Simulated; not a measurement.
AlGaN2 (P3m1) from a database structure, relaxed with r2SCAN in a PAW code. Space group P3m1 (No. 156), trigonal; a = 3.143 Å, c = 5.093 Å in the conventional setting, 10.90 Å³ an atom. Al is surrounded by 4 N at 1.89–1.90 Å; Ga is surrounded by 4 N at 1.93–1.96 Å; N is surrounded by 3 Al at 1.90 Å and 1 Ga at 1.96 Å; N is surrounded by 1 Al at 1.89 Å and 3 Ga at 1.93 Å.

The axes x, y and z are those of this cell:
```
CELL_PARAMETERS angstrom
3.14342 0.00000 0.00000
-1.57171 2.72229 0.00000
0.00000 0.00000 5.09298
ATOMIC_POSITIONS crystal
Al 0.00000 0.00000 0.99933
Ga 0.66667 0.33333 0.49733
N 0.66667 0.33333 0.11218
N 0.00000 0.00000 0.62757
```

Unstrained: With PBE the gap is 2.895 eV and direct, at Γ. The r2SCAN gap is direct at Γ: 3.395 eV. With HSE06 the gap is 4.211 eV and direct, at Γ. Meshes: PBE 12×12×6, r2SCAN 12×12×6, HSE06 6×6×4. Strains are changes of length per length, and xy shears are angles. After each strain the atoms were relaxed again with r2SCAN within the symmetry that the strain leaves, so tilts or polar shifts that break it weren't tested; points keep the names that they have in the unstrained zone. The values are computed, spin-unpolarised, and not measurements.

(1) Apply xy shear, engineering strain (angle) +0.88 %. How far does the gap move, against the unstrained cell?

(2) Apply isotropic -5.62 % on every length. How far does the gap move, against the unstrained cell?

Results:

(1) PBE: the gap goes from 2.895 to 2.866 eV (-0.029 eV); with r2SCAN the top three valence levels at Γ, grouped 2+1 from the top over 127 meV, become 1+1+1 over 156 meV. r2SCAN: the gap goes from 3.395 to 3.365 eV (-0.030 eV). HSE06: the gap goes from 4.211 to 4.182 eV (-0.029 eV). The r2SCAN energy rises by 0.3 meV an atom.

(2) PBE: the gap goes from 2.895 to 4.151 eV (+1.256 eV); with r2SCAN the top three valence levels at Γ, grouped 2+1 from the top over 127 meV, become 2+1 over 236 meV. r2SCAN: the gap goes from 3.395 to 4.714 eV (+1.319 eV). HSE06: the gap goes from 4.211 to 5.623 eV (+1.412 eV). The r2SCAN energy rises by 235.6 meV an atom.

The meshes of the hybrids are coarse, so their gaps aren't converged to the digits shown.

The splittings at Γ are without spin-orbit coupling, which regroups them where it is of like size or larger.

Wall-clock times with 4 atoms in the input: PBE single point (3 runs), 3.3 to 16 s each; r2SCAN single point (3 runs), 6.4 to 35 s each; HSE06 single point (3 runs), 44 to 90 s each. They ran on 4 threads of Arm Neoverse N1 or Intel Xeon at 2.7 GHz. Launch command of the longest: `dft run input.yaml --threads 4 --pin off --max-ram 3686MiB --backend cpu --events-out ev --progress --plain --runs-dir out`. Each time covers all that its run computed. The hosts were shared, and the program was a development build.
